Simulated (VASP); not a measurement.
# Ta2C (P-3m1) in VASP: further runs

One crystal, Ta2C, is run at these levels: PBE; tasks: single point.

All numbers are computed with VASP 6.6.1; they aren't measurements. Logs are shortened: lines on timing, memory, paths and dates and some standing lists are left out, and cuts for length are marked.

## (1) The crystal as given

Symmetry: P-3m1, No. 164, trigonal system. The conventional cell has a = 3.106 Å, b = 3.106 Å, c = 4.946 Å, α = 90.00°, β = 90.00°, γ = 120.00°. Ta (site symmetry 3m) is surrounded by 3 C at 2.18 Å. C (site symmetry -3m) is surrounded by 6 Ta at 2.18 Å.

## (2) Single point, PBE

INCAR

```
ALGO     = Fast           # electronic algorithm
EDIFF    = 1E-6           # SCF threshold, eV
ENCUT    = 520            # plane-wave cutoff, eV
GGA      = PE             # functional
ISIF     = 2              # what is computed and relaxed
ISMEAR   = 1              # smearing method
LASPH    = T              # aspherical terms in the spheres
LCHARG   = T              # write CHGCAR
LELF     = T              # ELF
LREAL    = F              # projectors in reciprocal space
LVHAR    = T            
LWAVE    = F              # write WAVECAR
NBANDS   = 20             # bands
NELM     = 100            # most SCF steps
PREC     = Accurate       # precision mode
SIGMA    = 0.5            # smearing width, eV
```

KPOINTS

```
k-points
0
Gamma
  15 15 8
```

POSCAR

```
Ta2C
1.0
    3.1059007354      0.0000000000      0.0000000000
   -1.5529503677      2.6897889385      0.0000000000
    0.0000000000      0.0000000000      4.9464000000
Ta C
2 1
Direct
    0.3333333333      0.6666666667      0.2520100000
    0.6666666667      0.3333333333      0.7479900000
    0.0000000000      0.0000000000      0.0000000000
```

Potentials or basis: VASP PAW PBE potentials, release 64 (Ta_pv, C).

Command:

```console
> cat potpaw_PBE.64/Ta_pv/POTCAR potpaw_PBE.64/C/POTCAR > POTCAR
> mpirun -np 1 vasp_std > vasp.out
```

OUTCAR:

```text
EDIFF = 1E-6
   ENCUT = 520
   GGA = PE
   ISIF = 2
   ISMEAR = 1
   LASPH = T
   LREAL = F
   NELM = 100
   PREC = Accurate

 ion  position               nearest neighbor table
   1  0.333  0.667  0.252-   3 2.18   3 2.18   3 2.18   2 3.04   2 3.04   2 3.04   2 3.07   2 3.07
                             2 3.07
   2  0.667  0.333  0.748-   3 2.18   3 2.18   3 2.18   1 3.04   1 3.04   1 3.04   1 3.07   1 3.07
                             1 3.07
   3  0.000  0.000  0.000-   1 2.18   2 2.18   2 2.18   1 2.18   2 2.18   1 2.18

  LATTYP: Found a hexagonal cell.
 ALAT       =     3.1059007354
 C/A-ratio  =     1.5925814832

  Lattice vectors:

 A1 = (   3.1059007354,   0.0000000000,   0.0000000000)
 A2 = (  -1.5529503677,   2.6897889385,   0.0000000000)
 A3 = (   0.0000000000,   0.0000000000,   4.9464000000)

Analysis of symmetry for initial positions (statically):
=====================================================================
 Subroutine PRICEL returns:
 Original cell was already a primitive cell.

 Routine SETGRP: Setting up the symmetry group for a
 hexagonal supercell.

 Subroutine GETGRP returns: Found 12 space group operations
 (whereof 12 operations were pure point group operations)
 out of a pool of 24 trial point group operations.

The static configuration has the point symmetry D_3d.

Analysis of symmetry for dynamics (positions and initial velocities):
=====================================================================
 Subroutine PRICEL returns:
 Original cell was already a primitive cell.

 Routine SETGRP: Setting up the symmetry group for a
 hexagonal supercell.

 Subroutine GETGRP returns: Found 12 space group operations
 (whereof 12 operations were pure point group operations)
 out of a pool of 24 trial point group operations.

The dynamic configuration has the point symmetry D_3d.

 Subroutine INISYM returns: Found 12 space group operations
 (whereof 12 operations are pure point group operations),
 and found     1 'primitive' translations

----------------------------------------------------------------------------------------

                                     Primitive cell

  volume of cell :      41.3233

  direct lattice vectors                    reciprocal lattice vectors
     3.105900735  0.000000000  0.000000000     0.321967791  0.185888191  0.000000000
    -1.552950368  2.689788939  0.000000000     0.000000000  0.371776382  0.000000000
     0.000000000  0.000000000  4.946400000     0.000000000  0.000000000  0.202167233

  length of vectors
     3.105900735  3.105900735  4.946400000     0.371776382  0.371776382  0.202167233

  position of ions in fractional coordinates (direct lattice)
     0.333333333  0.666666667  0.252010000
     0.666666667  0.333333333  0.747990000
     0.000000000  0.000000000  0.000000000

  ion indices of the primitive-cell ions
   primitive index   ion index
                 1           1
                 2           2
                 3           3

----------------------------------------------------------------------------------------

 KPOINTS: k-points

Automatic generation of k-mesh.
 Grid dimensions read from file:
 generate k-points for:   15   15    8

 Generating k-lattice:

  Cartesian coordinates                     Fractional coordinates (reciprocal lattice)
     0.021464519  0.012392546  0.000000000     0.066666667  0.000000000  0.000000000
     0.000000000  0.024785092  0.000000000     0.000000000  0.066666667  0.000000000
     0.000000000  0.000000000  0.025270904     0.000000000  0.000000000  0.125000000

  Length of vectors
     0.024785092  0.024785092  0.025270904

  Shift w.r.t. Gamma in fractional coordinates (k-lattice)
     0.000000000  0.000000000  0.000000000

 Subroutine IBZKPT returns following result:
 ===========================================

 Found    192 irreducible k-points:

 Following reciprocal coordinates:
            Coordinates               Weight
  0.000000  0.000000  0.000000      1.000000
  0.066667 -0.000000  0.000000      6.000000
  0.133333 -0.000000  0.000000      6.000000
  0.200000  0.000000  0.000000      6.000000
  0.266667 -0.000000  0.000000      6.000000
  0.333333 -0.000000  0.000000      6.000000
[... 16 lines left out ...]
  0.333333  0.200000  0.000000     12.000000
  0.400000  0.200000  0.000000      6.000000
 [... further k-points ...]
   k-points           NKPTS =    192   k-points in BZ     NKDIM =    192   number of bands    NBANDS=     20
   number of dos      NEDOS =    301   number of ions     NIONS =      3
   total plane-waves  NPLWV =  23040
   dimension x,y,z NGX =    24 NGY =   24 NGZ =   40
   dimension x,y,z NGXF=    48 NGYF=   48 NGZF=   80
   ions per type =               2   1
   NGX,Y,Z   is equivalent  to a cutoff of  12.85, 12.85, 13.44 a.u.
   NGXF,Y,Z  is equivalent  to a cutoff of  25.69, 25.69, 26.89 a.u.
 SYSTEM =  unknown system
   PREC   = accura    normal or accurate (medium, high low for compatibility)
   ISTART =      0    job   : 0-new  1-cont  2-samecut
   ICHARG =      2    charge: 1-file 2-atom 10-const
   ISPIN  =      1    spin polarized calculation?
   LNONCOLLINEAR =      F non collinear calculations
   LSORBIT =      F    spin-orbit coupling
   LASPH  =      T    aspherical Exc in radial PAW
   ENCUT  =  520.0 eV  38.22 Ry    6.18 a.u.   5.77  5.77  9.20*2*pi/ulx,y,z
   NELM   =    100;   NELMIN=  2; NELMDL= -5     # of ELM steps
   EDIFF  = 0.1E-05   stopping-criterion for ELM
   LREAL  =      F    real-space projection
[... 7 lines left out ...]
   TEBEG  =    0.0;   TEEND  =   0.0 temperature during run
   PSTRESS=    0.0 pullay stress
   NELECT =      26.0000    total number of electrons
   NUPDOWN=      -1.0000    fix difference up-down
   EMIN   =  10.00;   EMAX   =-10.00  energy-range for DOS
   EFERMI =   0.00;   METHOD = LEGACY
   ISMEAR =     1;   SIGMA  =   0.50  broadening in eV -4-tet -1-fermi 0-gaus
   EFERMI_NEDOS =   21; number of points for ismear=-14 and -15
   IALGO  =     68    algorithm
   IMIX   =      4    mixing-type and parameters
     AMIX     =   0.40;   BMIX     =  1.00
     AMIX_MAG =   1.60;   BMIX_MAG =  1.00
  volume/ion in A,a.u.               =      13.77        92.95
  Fermi-wavevector in a.u.,A,eV,Ry     =   1.402817  2.650939 26.774835  1.967895
  Thomas-Fermi vector in A             =   2.525541
   LORBIT       =      0    0 simple, 1 ext, 2 COOP (PROOUT), +10 PAW based schemes
   GGA     = PE    functional components
   LHFCALC =     F    Hartree Fock is set to
   AEXX    =    0.0000 exact exchange contribution
   IVDW    =     0    specifies the selected vdW correction
   LEPSILON=     F    determine dielectric tensor
   LRPA    =     F    only Hartree local field effects (RPA)
 non-spin polarized calculation
 RMM-DIIS sequential band-by-band and
 Methfessel and Paxton  Order N= 1 SIGMA  =   0.50
  energy-cutoff  :      520.00
  volume of cell :       41.32
 maximum number of plane-waves:      1132
   NGX = 11   NGY = 11   NGZ = 19

 number of electron      26.0000001 magnetization

 Free energy of the ion-electron system (eV)
  ---------------------------------------------------
  ext. energy  EPLUGINS =         0.00000000
  ---------------------------------------------------
  free energy    TOTEN  =       -34.65356017 eV

  energy without entropy =      -34.68519719  energy(sigma->0) =      -34.66410584

 E-fermi :   6.5177     XC(G=0): -12.7669

 val. band max:        6.5157520355   @ k =  -0.1333   0.4667   0.3750
 cond. band min:       6.5309990350   @ k =   0.4000   0.1333   0.5000
 fundamental gap:      0.0152469995
 Fermi energy:         6.5177192348

 k-point     1 :       0.0000    0.0000    0.0000
  band No.  band energies     occupation
      1     -28.2972      2.00000
      2     -27.6263      2.00000
      3     -27.6263      2.00000
      4     -27.5160      2.00000
      5     -27.5160      2.00000
      6     -27.4294      2.00000
[... 12 lines left out ...]
     19       9.4407     -0.00000
     20      13.9964     -0.00000

 k-point     2 :       0.0667   -0.0000    0.0000
  band No.  band energies     occupation
      1     -28.2852      2.00000
      2     -27.6527      2.00000
      3     -27.6357      2.00000
      4     -27.5420      2.00000
      5     -27.5185      2.00000
      6     -27.4339      2.00000
[... 12 lines left out ...]
     19       9.9530     -0.00000
     20      14.1273     -0.00000

 k-point     3 :       0.1333   -0.0000    0.0000
  band No.  band energies     occupation
      1     -28.2505      2.00000
      2     -27.7273      2.00000
      3     -27.6610      2.00000
      4     -27.6143      2.00000
      5     -27.5265      2.00000
      6     -27.4477      2.00000
[... 12 lines left out ...]
     19      10.9550     -0.00000
     20      14.0957     -0.00000

 k-point     4 :       0.2000    0.0000    0.0000
  band No.  band energies     occupation
      1     -28.1964      2.00000
      2     -27.8365      2.00000
      3     -27.7175      2.00000
      4     -27.6966      2.00000
      5     -27.5400      2.00000
      6     -27.4714      2.00000
[... 12 lines left out ...]
     19      12.0005     -0.00000
     20      13.7837     -0.00000

 k-point     5 :       0.2667   -0.0000    0.0000
  band No.  band energies     occupation
      1     -28.1292      2.00000
      2     -27.9600      2.00000
      3     -27.8316      2.00000
      4     -27.7354      2.00000
      5     -27.5571      2.00000
      6     -27.5052      2.00000
[... 12 lines left out ...]
     19      12.8870     -0.00000
     20      13.5169     -0.00000

 k-point     6 :       0.3333   -0.0000    0.0000
  band No.  band energies     occupation
      1     -28.0943      2.00000
      2     -28.0389      2.00000
      3     -27.9359      2.00000
      4     -27.7712      2.00000
      5     -27.5746      2.00000
      6     -27.5475      2.00000
[... 12 lines left out ...]
     19      13.0399     -0.00000
     20      13.5794     -0.00000

 k-point     7 :       0.4000    0.0000    0.0000
  band No.  band energies     occupation
      1     -28.1764      2.00000
      2     -28.0256      2.00000
      3     -27.9672      2.00000
      4     -27.7985      2.00000
      5     -27.5933      2.00000
      6     -27.5887      2.00000
[... 12 lines left out ...]
     19      12.7909     -0.00000
     20      12.8283     -0.00000
[... 277 lines left out ...]
 k-point    20 :       0.4000    0.1333    0.0000
  band No.  band energies     occupation
      1     -28.1994      2.00000
      2     -28.0401      2.00000
      3     -27.8953      2.00000
      4     -27.8611      2.00000
      5     -27.6630      2.00000
      6     -27.6478      2.00000
[... 12 lines left out ...]
     19      12.2188     -0.00000
     20      12.7733     -0.00000

 k-point    21 :       0.2000    0.2000    0.0000
  band No.  band energies     occupation
      1     -28.0580      2.00000
      2     -27.9972      2.00000
      3     -27.9889      2.00000
      4     -27.7650      2.00000
      5     -27.6584      2.00000
      6     -27.5587      2.00000
[... 12 lines left out ...]
     19      12.7217     -0.00000
     20      13.3712     -0.00000

 k-point    22 :       0.2667    0.2000    0.0000
  band No.  band energies     occupation
      1     -28.1089      2.00000
      2     -28.0170      2.00000
      3     -27.9498      2.00000
      4     -27.8239      2.00000
      5     -27.7007      2.00000
      6     -27.6058      2.00000
[... 12 lines left out ...]
     19      12.5998     -0.00000
     20      13.2204     -0.00000

 k-point    23 :       0.3333    0.2000    0.0000
  band No.  band energies     occupation
      1     -28.1588      2.00000
      2     -28.0177      2.00000
      3     -27.8935      2.00000
      4     -27.8770      2.00000
      5     -27.7262      2.00000
      6     -27.6541      2.00000
[... 12 lines left out ...]
     19      12.1221     -0.00000
     20      13.6320     -0.00000

 k-point    24 :       0.4000    0.2000    0.0000
  band No.  band energies     occupation
      1     -28.1766      2.00000
      2     -28.0108      2.00000
      3     -27.9132      2.00000
      4     -27.8555      2.00000
      5     -27.7340      2.00000
      6     -27.6800      2.00000
[... 12 lines left out ...]
     19      12.2489     -0.00000
     20      13.8852     -0.00000

 [... further k-points ...]

------------------------ aborting loop because EDIFF is reached ----------------------------------------

  FORCE on cell =-STRESS in cart. coord.  units (eV):
  Direction    XX          YY          ZZ          XY          YZ          ZX
  --------------------------------------------------------------------------------------
  -------------------------------------------------------------------------------------
  Total        1.1796745      1.1796745      1.0576996      0.0000000     -0.0000000      0.0000000
  in kB       45.7380630     45.7380630     41.0088800      0.0000000     -0.0000000      0.0000000
  external PRESSURE =      44.1616687 kB  Pullay stress =       0.0000000 kB

 VOLUME and BASIS-vectors are now :
 -----------------------------------------------------------------------------
  energy-cutoff  :      520.00
  volume of cell :       41.32
      direct lattice vectors                 reciprocal lattice vectors
     3.105900735  0.000000000  0.000000000     0.321967791  0.185888191  0.000000000
    -1.552950368  2.689788939  0.000000000     0.000000000  0.371776382  0.000000000
     0.000000000  0.000000000  4.946400000     0.000000000  0.000000000  0.202167233

 POSITION                                       TOTAL-FORCE (eV/Angst)
 -----------------------------------------------------------------------------------
     -0.00000      1.79319      1.24654         0.000000     -0.000000      0.284218
      1.55295      0.89660      3.69986        -0.000000      0.000000     -0.284218
      0.00000      0.00000      0.00000         0.000000      0.000000      0.000000
 -----------------------------------------------------------------------------------
    total drift:                               -0.000000      0.000000     -0.000000

  FREE ENERGIE OF THE ION-ELECTRON SYSTEM (eV)
  ---------------------------------------------------
  free  energy   TOTEN  =       -34.6535601700 eV

  energy  without entropy=      -34.6851971898  energy(sigma->0) =      -34.66410584
```

Run time: 56 s. Hardware: 1 thread of Intel Xeon 6975P-C (Granite Rapids), shared host; peak memory 0.26 GiB.

What came out:

| Item | Value |
| --- | --- |
| Free energy | -34.6536 eV |
| Pressure | 4.4 GPa |
| Largest force | 0.284 eV/Å |
| Band gap on the k mesh | none (metal or under the smearing width) |

Forces on the atoms (eV/Å):
```
Ta   0.000  0.000  0.284
Ta   0.000  0.000 -0.284
C    0.000  0.000  0.000
```

Stress tensor (GPa, compression positive):
```
4.57 0.00 0.00
0.00 4.57 0.00
0.00 0.00 4.10
```

## (3) Single point, PBE

INCAR

```
SYSTEM = Ta2C
PREC = Accurate ; ENCUT = 520
EDIFF = 1E-6 ; ISMEAR = 0
SIGMA = 0.1 ; LREAL = .FALSE.
LASPH = .TRUE. ; NELM = 100
ALGO = Normal ; ISIF = 2
LWAVE = .FALSE. ; LCHARG = .FALSE.
GGA = PE ; NBANDS = 20
```

KPOINTS

```
regular mesh
0
G
  6 6 4
  0 0 0
```

POSCAR is that of step 2.

Potentials or basis: VASP PAW PBE potentials, release 64 (Ta_pv, C).

Command:

```console
> cat potpaw_PBE.64/Ta_pv/POTCAR potpaw_PBE.64/C/POTCAR > POTCAR
> mpirun -np 1 vasp_std > vasp.out
```

Run time: 7.5 s. Hardware: 1 thread of Intel Xeon 6975P-C (Granite Rapids), shared host; peak memory 0.16 GiB.

Results (log left out):

```
Free energy            : -34.6676 eV
Pressure               : 4.3 GPa
Largest force          : 0.490 eV/Å
Band gap on the k mesh : none (metal or under the smearing width)
```

Forces in eV/Å, atoms in the order of the input:
```
Ta   0.000  0.000  0.490
Ta   0.000  0.000 -0.490
C    0.000  0.000  0.000
```

Stress tensor (GPa, compression positive):
```
4.38 0.00 0.00
0.00 4.38 0.00
0.00 0.00 4.02
```

Levels at points of the mesh, in eV from the Fermi level:
```csv
k point,band 11,band 12,band 13,band 14,band 15,band 16
"(0.00, 0.00, 0.00)",-3.11,-0.06,0.46,0.46,1.08,1.08
"(0.50, 0.00, 0.00)",-3.75,-1.86,-0.33,3.25,3.39,4.56
"(0.00, 0.00, 0.50)",-1.84,-1.65,-0.32,-0.32,2.87,2.87
"(0.50, 0.00, 0.50)",-2.58,-1.24,-1.06,1.49,1.52,4.23
```

Caveat: the k mesh is coarse (spacing up to 0.39 Å⁻¹), so the values aren't converged.
